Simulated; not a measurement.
# Ba2N (R-3m): further runs

Runs on Ba2N. Level: PBEsol. Tasks: band structure.

Program: an electronic-structure code. These are calculated values, not measurements. Logs are shortened: lines on timing, memory, paths and dates and some standing lists are left out, and cuts for length are marked.

## 1. The crystal as given

The structure is trigonal, space group R-3m (No. 166). Conventional cell: a = 4.029 Å, b = 4.029 Å, c = 22.425 Å, α = 90.00°, β = 90.00°, γ = 120.00°. Ba (site symmetry 3m) has 3 N at 2.77 Å as nearest neighbours. N (site symmetry -3m) is surrounded by 6 Ba at 2.77 Å.

## 2. Band structure, PBEsol

Contents of input.yaml:

```yaml
crystal:
  lattice:
    - [2.0145, 1.1630721173, 7.475]
    - [-2.0145, 1.1630721173, 7.475]
    - [0.0, -2.3261442346, 7.475]
  atoms:
    - { symbol: Ba, position: [0.73353, 0.73353, 0.73353] }
    - { symbol: Ba, position: [0.26647, 0.26647, 0.26647] }
    - { symbol: "N", position: [0.0, 0.0, 0.0] }
hamiltonian:
  xc: pbesol
  pseudopotentials: { kind: paw }
kpoints:
  mp_grid: { grid: [8, 8, 8] }
  band_path:
    path:
      - [[0.0, 0.0, 0.0], [0.5, 0.0, 0.0], [0.5, 0.1828065219, -0.1828065219]]
      - [[0.8171934781, 0.5, 0.1828065219], [0.5, 0.5, 0.5], [0.0, 0.0, 0.0], [0.341403261, 0.0, -0.341403261]]
      - [[0.658596739, 0.341403261, 0.0], [0.5, 0.5, 0.0], [0.658596739, 0.658596739, 0.1828065219], [0.5, 0.5, 0.5]]
      - [[0.5, 0.0, 0.0], [0.8171934781, 0.341403261, 0.341403261]]
    npoints: 14
scf:
  occupations: { method: fermi_dirac, width: 0.05 }
  n_extra_bands: 7
output:
  forces: true
  stress: true
  eigenvalues: true
  fatbands: true
```

Potentials or basis: built-in PAW.

The run is started by

```
> dft run input.yaml --threads 2 --pin off --max-ram 5632MiB --backend cpu --events-out ev --progress --plain --runs-dir out
```

What it wrote:

```text
Warning: RAYON_NUM_THREADS=2 ignored (pool sized by the plan → 2); use --threads N
basis.fft_grid_basis auto: the FFT boxes are laid along the combinations [[1, 0, -1], [0, 1, -1], [0, 0, 1]] of the cell's own vectors, 4.029, 4.029 and 7.829 Å long. The dense box has 27×27×54 points. Along the cell's own vectors, as sized, it would have 54×54×54, 4.00 times as many. Of the 12 symmetry operations that the crystal satisfies within crystal.symmetry.tolerance (time reversal apart; of a slab, those that keep its plane) the dense box along the cell's own vectors carries 12, and the one as laid loses 8 of those. basis.fft_grid_basis: typed keeps the cell's own vectors: state it where this run's energies or levels are differenced outside the engine with another run's, or held beside a run that keeps those vectors.
scf.n_extra_bands = 7 over 13 filled bands (N_el = 25.0): the run solves 20 bands
Engine: dft, x86_64-unknown-linux-gnu
Pseudopotentials: kind: paw
Pseudopotential: Ba, paw, valence charge 10, recommended cutoff 420 eV (normal), Ba.paw
Pseudopotential: N, paw, valence charge 5, recommended cutoff 420 eV (normal), N.paw
Functional definition: PBEsol
  exchange = pbesol_x
  correlation = pbesol_c
Crystal: 3 atoms, lattice volume = 105.084 Å³
Basis set: ecut = 420 eV, 2047 PW (Γ), FFT grids on a1−a3, a2−a3, a3, exchange–correlation on 54×54×108 points (8 copies of the dense FFT grid, shifted against one another)
Bands: 20, of which v1, the nominal top of the filled ones, is band 13 counted from 1 (12 counted from 0)
Symmetry: 12 space group operations
Space group: R-3m (ITA 166), of the structure as read, at distance tolerance 4.7e-5 Å
k-points: 65 of 512
Non-local potential: Ba, projectors of the file, l = 0: 3, l = 1: 2, l = 2: 2, l = 3: 2
Non-local potential: N, projectors of the file, l = 0: 2, l = 1: 2, l = 2: 1
PAW form: soft (Blöchl's): semilocal exchange-correlation on the pseudo side does not see the compensation charge
PAW frozen core: Ba, regenerated for the run's functional, and the local potential with it (the file was generated under x = pbe(κ = 0.804, μ = 0.2195149727645171), c = pbe(β = 0.06672455060314922))
PAW frozen core: N, regenerated for the run's functional, and the local potential with it (the file was generated under x = pbe(κ = 0.804, μ = 0.2195149727645171), c = pbe(β = 0.06672455060314922))
PAW one-centre angular grid: Ba, 194 points (default); XC on 64 Gauss nodes
PAW one-centre angular grid: N, 110 points (default); XC on 64 Gauss nodes
Initial density: superposition of atomic densities (neutral atoms: chi_scale 0, normalization atom), corrected by the library's trained network
Initial wavefunctions: pseudopotential atomic-orbital guess
Functional: x = pbesol(κ = 0.804, μ = 0.12345679012345678), c = pbesol(β = 0.046)
SCF iter   1: F=—  HF=-12105.297759 eV  |F-HF|=—  |Δ(HF+E_count)|=         —  Δρ=1.21e-2  dr2=2.60e-1  ethr=1.77e-3  ⟨swp⟩=7.9  Hψ=8395  notcnv=0  defer=5
preconditioner: auto → Kerker (q_TF=auto, 2.148 Å⁻¹)  [metal: Δε(μ)=0.012 eV  Ē_g=11.848 eV  σ=0.050 eV  W_gap=0.06  n_scr=22 (ndim 8)  ℏωp=16.6 eV  f_vac=0.000  D(μ)=2.28/eV (n_scr^D=16)]
SCF iter   2: F=—  HF=-12105.264113 eV  |F-HF|=—  |Δ(HF+E_count)|=   3.36e-2  Δρ=4.19e-3  dr2=4.58e-2  ethr=1.04e-3  ⟨swp⟩=2.0  Hψ=2030  notcnv=0  defer=54
SCF iter   3: F=—  HF=-12105.259238 eV  |F-HF|=—  |Δ(HF+E_count)|=   4.88e-3  Δρ=8.56e-4  dr2=2.73e-3  ethr=1.83e-4  ⟨swp⟩=2.0  Hψ=1674  notcnv=0  defer=84
SCF iter   4: F=—  HF=-12105.258836 eV  |F-HF|=—  |Δ(HF+E_count)|=   4.01e-4  Δρ=3.74e-4  dr2=8.06e-4  ethr=1.09e-5  ⟨swp⟩=1.7  Hψ=1292  notcnv=0  defer=84
SCF iter   5: F=—  HF=-12105.258718 eV  |F-HF|=—  |Δ(HF+E_count)|=   1.18e-4  Δρ=1.30e-4  dr2=5.63e-5  ethr=3.22e-6  ⟨swp⟩=1.7  Hψ=1276  notcnv=0  defer=84
SCF iter   6: F=—  HF=-12105.258717 eV  |F-HF|=—  |Δ(HF+E_count)|=   1.51e-6  Δρ=4.41e-5  dr2=3.10e-6  ethr=2.25e-7  ⟨swp⟩=2.8  Hψ=1845  notcnv=0  defer=89
SCF iter   7: F=—  HF=-12105.258717 eV  |F-HF|=—  |Δ(HF+E_count)|=   2.08e-7  Δρ=7.88e-6  dr2=1.03e-7  ethr=1.24e-8  ⟨swp⟩=2.0  Hψ=1450  notcnv=0  defer=90
SCF iter   8: F=-12105.258717 eV  HF=-12105.258717 eV  |F-HF|=3.95e-9  |Δ(HF+E_count)|=   5.01e-9  Δρ=1.91e-6  dr2=9.87e-9  ethr=4.00e-10  ⟨swp⟩=9.6  Hψ=6880  notcnv=0
SCF 1 converged in 8 iterations: F = -12105.258717 eV  dr2 = 9.87e-9
NSCF: frozen V_eff on 130 k-points
SCF converged after 8 iterations
Free energy (F): -12105.258717 eV
Harris-Foulkes:  -12105.258717 eV  (|F-HF|=3.95e-9)
Internal energy: -12105.240121 eV  (E = F + TS)
E sigma→0 (E₀):  -12105.249419 eV
Entropy (-TS):   -0.018596 eV (-6.199 meV/atom)
Fermi energy:    7.692991 eV
--- Per-component energies (eV) ---
  E_band       = -114.266412
  E_kinetic    = 464.021852
  E_local      = -1203.709085  (includes V_loc(G=0)·N_el)
  E_nonlocal   = 163.000507
  E_hartree    = 450.553592
  E_xc         = -392.722559
  E_vxc        = -346.603850  (∫ρ·V_xc dr)
  E_paw        = -10402.678894  (= ΣΔE_a)
  E_vpaw       = -92.085454  (= ΣTr[D̂ρ^β])
  E_aug_tail   = 0.000081  (compensation charges beyond the density's cutoff)
  E_ewald      = -1184.036579
  E_core_change = 0.330965  (= ΣΔE_core)
  E_smearing   = -0.018596  (= −TS)
  E_closure    = 0.000000  (closes the sum)
  Σ components = -12105.258717   (vs F -12105.258717, Δ=0.00e0)
--- Forces (eV/Å), atoms counted from 1 ---
  atom   1  Ba     0.00000000    -0.00000000    -0.34800557
  atom   2  Ba     0.00000000     0.00000000     0.34800557
  atom   3  N     -0.00000000     0.00000000     0.00000000
  max |Σ_I F_I| component: 1.11e-16 eV/Å
--- Stress (GPa, compression-positive) ---
       -1.946680       0.000000      -0.000000
        0.000000      -1.946680       0.000000
       -0.000000      -0.000000      -1.449768
  P = ⅓ Tr σ = -1.7810 GPa (-17.810 kbar)
--- Band table (eV; the first three rows and the last of 65) ---
  k-point 0: bands = ["-20.4262", "-20.2668", "-6.8242", "-5.2176", "-5.2176", "-5.1491", "-5.1053", "-5.1053", "-3.3913", "4.9074", "5.7506", "5.7506", "6.1619", "9.3764", "9.6031", "10.1222", "10.1222", "11.7289", "11.7289", "11.7514"]
  k-point 1: bands = ["-20.4050", "-20.2565", "-6.7976", "-5.4323", "-5.2788", "-5.2751", "-5.1268", "-5.1179", "-3.3103", "5.1518", "5.4685", "5.8197", "6.7291", "9.0786", "9.5791", "9.9318", "10.3367", "10.8388", "11.5857", "11.8169"]
  k-point 2: bands = ["-20.3511", "-20.2335", "-6.7933", "-5.8209", "-5.5329", "-5.3936", "-5.1647", "-5.1535", "-3.2601", "5.3083", "5.8186", "5.9545", "7.2414", "8.5047", "9.4532", "10.0710", "10.4898", "10.8612", "11.6155", "12.0481"]
  k-point 64: bands = ["-20.4219", "-20.2714", "-6.7694", "-5.2635", "-5.2133", "-5.2133", "-5.1099", "-5.1099", "-3.3352", "4.7929", "5.7568", "5.7568", "7.0063", "8.0254", "9.8258", "10.1930", "10.1930", "10.7989", "11.6580", "11.6580"]
```

bands.tsv:

```text
# k_distance	band_0	band_1	band_2	band_3	band_4	band_5	band_6	band_7	band_8	band_9	band_10	band_11	band_12	band_13	band_14	band_15	band_16	band_17	band_18	band_19
[... 150 lines left out ...]
5.697012	-27.954519	-27.906400	-14.709544	-13.892512	-13.237781	-13.219586	-12.946372	-12.929339	-11.090202	-2.329360	-1.641758	-1.541001	0.010815	0.546680	1.293528	2.446954	3.557630	4.160463	4.620481	5.085745
5.717266	-27.954770	-27.906311	-14.710107	-13.893775	-13.238222	-13.218628	-12.942570	-12.928483	-11.091173	-2.338620	-1.643855	-1.541888	-0.006485	0.535736	1.295670	2.470469	3.669524	4.150295	4.665356	5.130203
5.737520	-27.955033	-27.906222	-14.710543	-13.894912	-13.238607	-13.217885	-12.938871	-12.927662	-11.092016	-2.347766	-1.645814	-1.542307	-0.022989	0.526568	1.299503	2.491778	3.779778	4.139138	4.700136	5.172881
```

fatbands.tsv:

```text
# ik	k_distance	band	e_minus_ef	ba0_l0_5S	ba0_l0_6S	ba0_l1_5P	ba1_l0_5S	ba1_l0_6S	ba1_l1_5P	n2_l0_2S	n2_l1_2P
# fermi_ev = 7.692991
# lock_threshold_ev = 1e-12
# [0, 0, 0] at k_distance = 0.000000
[... 15 lines left out ...]
0	0.000000	1	-27.959757	0.491887	0.001325	0.000379	0.491887	0.001325	0.000379	0.000000	0.012797
0	0.000000	2	-14.517164	0.003601	0.014035	0.363784	0.003601	0.014035	0.363784	0.234148	0.000000
0	0.000000	3	-12.910630	0.000000	0.000000	0.499738	0.000000	0.000000	0.499738	0.000000	0.000000
0	0.000000	4	-12.910630	0.000000	0.000000	0.499738	0.000000	0.000000	0.499738	0.000000	0.000000
0	0.000000	5	-12.842126	0.000300	0.006548	0.489937	0.000300	0.006548	0.489937	0.000000	0.006078
[... 2057 lines left out ...]
103	4.780781	1	-27.910426	0.490586	0.006809	0.000400	0.490586	0.006809	0.000400	0.000466	0.003890
103	4.780781	2	-14.624149	0.000681	0.035730	0.335151	0.000681	0.035730	0.335151	0.254703	0.000000
103	4.780781	3	-13.797369	0.000129	0.01160
```

It took 12 s on 2 threads of Intel Xeon Platinum 8488C (Sapphire Rapids), shared host; peak memory 0.47 GiB.

Results:

* Free energy: -12105.2587 eV
* Pressure: -1.8 GPa
* Largest force: 0.348 eV/Å
* Band gap on the k mesh: none (metal or under the smearing width)

Forces on the atoms (eV/Å):
```
Ba   0.000  0.000 -0.348
Ba   0.000  0.000  0.348
N    0.000  0.000  0.000
```

Levels at the corners of the path, in eV from the Fermi level:
```
point  band 11  band 12  band 13  band 14  band 15  band 16
    Γ    -1.94    -1.94    -1.53     1.68     1.91     2.43
    L    -1.62    -1.52     0.13     0.73     1.35     2.20
   B1    -1.73    -1.48     0.89     0.94     1.30     1.95
    B    -1.73    -1.48     0.89     0.94     1.30     1.95
    Z    -1.94    -1.94    -0.69     0.33     2.13     2.50
    Γ    -1.94    -1.94    -1.53     1.68     1.91     2.43
    X    -1.75    -1.47     0.83     1.02     1.30     1.97
    Q    -1.75    -1.47     0.83     1.02     1.30     1.97
    F    -1.65    -1.53    -0.09     0.51     1.36     2.57
   P1    -1.65    -1.54    -0.02     0.53     1.30     2.49
    Z    -1.94    -1.94    -0.69     0.33     2.13     2.50
    L    -1.62    -1.52     0.13     0.73     1.35     2.20
    P    -1.65    -1.54    -0.02     0.53     1.30     2.49
```

Caveat: spin-orbit coupling is left out, which moves the levels of the heavy elements; the PAW data sets come from PBE, with cores solved anew for the run's functional, which leaves a small shift of forces and pressure.

(Continued in part 2 of 2.)
